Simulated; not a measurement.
Runs of the program on Tl. The structure is cubic, space group Fm-3m (No. 225). Conventional cell: a = 4.933 Å, b = 4.933 Å, c = 4.933 Å, α = 90.00°, β = 90.00°, γ = 90.00°. Tl (site symmetry m-3m) has 12 Tl at 3.49 Å as nearest neighbours. This isn't the form of Tl at room conditions, which is hcp.

```tsv
task	level	potentials or basis	spin	cell	k mesh	cutoff (eV)	smearing	scf mixing algorithm	scf mixing beta	scf mixing preconditioner	basis error allowed	other keys	gap on the mesh (eV)	pressure (GPa)	moment (μB)	relaxed volume (Å³/atom)
relaxation of cell and atoms	PBE-PBEsol	all-electron LAPW, scalar-relativistic	collinear, ferromagnetic start	relaxed from: volume scaled by 0.8	9 × 9 × 9	-	gaussian 0.05 eV	-	-	-	0.002 eV/atom	-	-	0.0	0.00	31.91
relaxation of cell and atoms	BLYP	all-electron LAPW, scalar-relativistic	non-collinear, random start	relaxed	7 × 7 × 7	-	cold 0.05 eV	broyden	0.5	-	0.002 eV/atom	scf.mixing.algorithm = broyden; scf.mixing.beta = 0.5	-	0.0	0.00	35.61
electrostatic potential	r2SCAN	all-electron PAW datasets made for the crystal	off	cell strained at random at fixed volume	9 × 9 × 9	260	fermi-dirac 0.15 eV	-	-	-	-	-	none	0.0	-	-
single point	RPBE+D3(BJ)	all-electron LAPW, scalar-relativistic	collinear, ferromagnetic start	cell squeezed	9 × 9 × 9	156	tetrahedron-uncorrected	-	-	kerker	0.002 eV/atom	scf.mixing.preconditioner = kerker; scf.occupations.width = left out; …	none	-12.5	0.00	-
band structure	revPBE-LDA	all-electron LAPW, relativistic spinors	non-collinear, ferromagnetic start, SOC	as given	7 × 7 × 7	158	fermi-dirac 0.025 eV	-	-	-	0.001 eV/atom	-	-	(a)	0.00	-
```

Task: Estimate the missing entries.

Result: (a) 8.2.

Caveats: the starting moments weren't kept (some runs); the volume moved by over 15 % (some runs); the program listed the state as in doubt (some runs); pairwise dispersion overbinds metals, which lowers pressure and volume (some runs); the k mesh is thin for a metal, which can move the energy by tens of meV per atom (some runs).

A k mesh can miss the band edges, and rows without SOC leave out spin-orbit coupling on Tl.

A gap of «none» marks a metal or a gap under the smearing width.

The runs don't all hold the same shells in valence.

Runs at the PBE level aren't shown here.

Cost: 5 timed runs behind this took 7 s to 2.5 min of wall time each (median 62 s), on one thread of Intel Xeon 6975P-C (Granite Rapids) or Intel Xeon Platinum 8259CL (Skylake/Cascade Lake). For example: RPBE+D3(BJ) single point, 7 s; PBE-PBEsol cell relaxation, 40 s; BLYP cell relaxation, 68 s; revPBE-LDA band structure with spin-orbit coupling, 2.5 min. Launch command: `dft run input.yaml --threads 1 --pin off --max-ram 2560MiB --backend cpu --events-out ev --progress --plain --runs-dir out`. The times give a sense of scale, and aren't a controlled comparison. The hosts were shared, so the times are rough. The program was a development build.
